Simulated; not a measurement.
## Zn3Cd3B4O12: field gradients at two levels of theory

Cell: a computed structure from the Materials Project (it need not be an observed phase), atoms as given.

```xyz
22
Lattice="4.2546 2.4564 4.2468 -4.2546 2.4564 4.2468 0.0000 -4.9128 4.2468" Properties=species:S:1:pos:R:3 pbc="T T T"
Zn    1.2749   -2.2947    6.6731
Zn    1.3498    2.2514    6.6731
Zn   -2.6247    0.0432    6.6731
Cd   -1.3885   -2.6319    4.5720
Cd    2.9735    0.1135    4.5720
Cd   -1.5850    2.5184    4.5720
B     0.0000    0.0000   11.3708
B     0.0000    0.0000    5.1715
B     0.0000    0.0000    8.1164
B     0.0000    0.0000    1.9373
O     3.0911   -1.7006    7.1375
O    -0.0728    3.5272    7.1375
O    -3.0183   -1.8267    7.1375
O     0.3036   -1.3531    5.1622
O     1.0200    0.9395    5.1622
O    -1.3236    0.4136    5.1622
O     1.0622    0.8887    8.1420
O    -1.3007    0.4755    8.1420
O     0.2386   -1.3642    8.1420
O     1.1816    0.7242    1.9279
O    -1.2179    0.6612    1.9279
O     0.0363   -1.3854    1.9279
```

Atom numbers follow the list; atoms alike are taken as one site, whose name carries the number of the first.

First run. Level of theory: DFT, PBE, plane waves and PAW, scalar-relativistic, 420 eV cutoff, Γ-centred 3×3×3 k-points, Fermi–Dirac smearing 0.02 eV.

| site | atom | V_zz (10²¹ V/m²) | η |
| --- | --- | --- | --- |
| Zn | 1 | 5.78 | 0.33 |
| Cd | 4 | 9.57 | 0.46 |
| B7 | 7 | 2.50 | 0.00 |
| B8 | 8 | 2.55 | 0.00 |
| B9 | 9 | 2.57 | 0.00 |
| O11 | 11 | -6.59 | 0.74 |
| O14 | 14 | -6.24 | 0.70 |
| O17 | 17 | -5.78 | 0.71 |
| O20 | 20 | -6.40 | 0.65 |

Second run. The same atoms and settings, except that spin–orbit coupling is included (fully relativistic PAW files).

**Question.** What does the second run give?

**Answer.** 

```csv
site,atom,V_zz,η,change of V_zz
Zn,1,5.76,0.33,-0.02
Cd,4,9.51,0.46,-0.06
B7,7,2.50,0.00,0.00
B8,8,2.55,0.00,0.00
B9,9,2.57,0.00,0.00
O11,11,-6.60,0.73,-0.01
O14,14,-6.25,0.70,-0.01
O17,17,-5.78,0.71,0.00
O20,20,-6.40,0.65,0.00
```

The largest change of V_zz is on Cd, from 9.57 to 9.51. In per cent, |V_zz| changes by 0 on Zn, -1 on Cd, 0 on B, 0 on O (all sites that start above 0.5).

Timing: of two timed runs behind this (inputs of 22 atoms), the shorter took 30 s of wall time and the longer 3.5 min, on one thread of Intel Xeon Platinum 8259CL (Skylake/Cascade Lake). Launch command: `dft run input.yaml --threads 1 --pin off --max-ram 2560MiB --backend cpu --events-out ev --progress --plain --runs-dir out`. The hosts were shared, so the times are rough. The program was a development build.
